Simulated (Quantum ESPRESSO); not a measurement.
## IrPt under changes of volume

One of the cells (15.111 Å³/atom); the others are scaled copies at fixed shape and fractional positions:

```xyz
2
Lattice="1.3924 0.8039 4.4997 -1.3924 0.8039 4.4997 0.0000 -1.6078 4.4997" Properties=species:S:1:pos:R:3 pbc="T T T"
Pt    0.0000    0.0000    6.7495
Ir    0.0000    0.0000    0.0000
```

The cell comes from a database or a generator and needn't be the stable form of this composition.

| Property | Result |
| --- | --- |
| Program | Quantum ESPRESSO 7.5 |
| Functional | LDA |
| Potentials or basis | GBRV 1.5 LDA |
| Cutoff | 612 eV |
| Density cutoff | 4898 eV |
| k mesh | 11 × 11 × 11 |
| Occupations | fermi-dirac, width 0.05 eV |
| Spin | no spin polarisation |

```tsv
volume (Å³/atom)	energy over the lowest point (meV/atom)	pressure (GPa)
14.204	0.00	1.9
14.506	2.87	-5.4
14.809	18.68	-11.8
15.111	45.84	-17.4
15.413	82.91	-22.4
15.715	128.67	-26.6
16.017	?	?
```

Question: What does the run at 16.017 Å³/atom give?

Answer: Energy over the lowest point 182.02 meV/atom; pressure -30.4 GPa.

Worked out: A Birch-Murnaghan fit of order 3 (a polynomial in V^(-2/3)) to the other rows has its minimum at 14.29 Å³/atom with B0 = V·E''(V) = 355 GPa and B' = 5.2 at fixed shape and positions, which overstates the stiffness. It gives 182.05 meV/atom at 16.017 Å³/atom, against the run's 182.02, and -dE/dV = -30.2 GPa, against -30.4.

Energies are extrapolated to zero smearing.

Caveats: the cell as given lies far from equilibrium (some runs).

Time and hardware: 7 timed runs behind this (LDA single point; inputs of 2 atoms) needed 62 to 76 s of wall time each (median 68 s), on 2 MPI ranks of Arm Neoverse V1. Launch command: `OMP_NUM_THREADS=1 mpirun -n 2 pw.x -nk 2 -in pw.in > pw.out`. The hosts were shared, so the times are rough.
